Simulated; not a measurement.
Quadrupolar parameters in CuS

The cell is a structure deposited in the COD, its atoms then relaxed with PBE in this cell.

```cif
data_CuS
_symmetry_space_group_name_H-M 'Cmcm'
_symmetry_Int_Tables_number 63
_cell_length_a 3.7630
_cell_length_b 6.5680
_cell_length_c 16.2250
_cell_angle_alpha 90.000
_cell_angle_beta 90.000
_cell_angle_gamma 90.000
loop_
_atom_site_label
_atom_site_type_symbol
_atom_site_symmetry_multiplicity
_atom_site_Wyckoff_symbol
_atom_site_fract_x
_atom_site_fract_y
_atom_site_fract_z
Cu1 Cu 4 c 0.5000 0.8936 0.2500
Cu3 Cu 8 f 0.5000 0.8430 0.6082
S7 S 4 c 0.5000 0.7755 0.7500
S9 S 8 f 0.5000 0.5081 0.5650
```

One atom of each set is listed; the run and its k-mesh use a cell of 12 atoms with edges of 3.78, 3.78, 16.23 Å.

Computed with an electronic-structure code: DFT, PBE, plane waves and PAW, scalar-relativistic, collinear spin, 420 eV cutoff, Γ-centred 14×14×3 k-points, Fermi–Dirac smearing 0.05 eV. Start moments as typed (μB): 1 on each Cu, none on the rest.

C_Q = eQV_zz/h, which is 24.18 MHz for Q = 1 b and V_zz = 10²¹ V/m²; η = (V_xx − V_yy)/V_zz.

⁶⁵Cu: I = 3/2, Q = -204.0 mb; 33S: I = 3/2, Q = -69.40 mb. Q values from Pyykkö, Mol. Phys. 116, 1328 (2018).

```csv
site,atoms,first shell,V_zz (10²¹ V/m²),η,C_Q (MHz)
Cu1,2,3 S at 2.17–2.19 Å,4.24,0.21,-20.9
Cu3,4,4 S at 2.28–2.34 Å,0.77,0.43,-3.81
S7,2,5 Cu at 2.17–2.34 Å,-0.94,0.64,1.59
S9,4,"1 S at 2.11 Å, 3 Cu at 2.28–2.31 Å",19.30,0.05,-32.4
```

The structure holds S–S bonds (2.11 Å). At Cu1 V_zz stands upright on the plane through its three neighbours (within 1°). At S9 V_zz points along its shortest bond, to S (within 1°).

The run finds no gap above 0.1 eV (a metal, or nearly one), so the gradients can move by 10 % or more with the k-mesh. The start moments die out, and the run ends without spin.

Time and hardware: the run behind this (12 atoms in its input) took 5.5 min of wall time on 4 threads of Intel Xeon Platinum 8375C (Ice Lake), with a peak memory of 3.4 GiB. The command was `dft run input.yaml --threads 4 --pin off --max-ram 10240MiB --backend cpu --events-out ev --progress --plain --runs-dir out`. The host was shared, and the program was a development build.
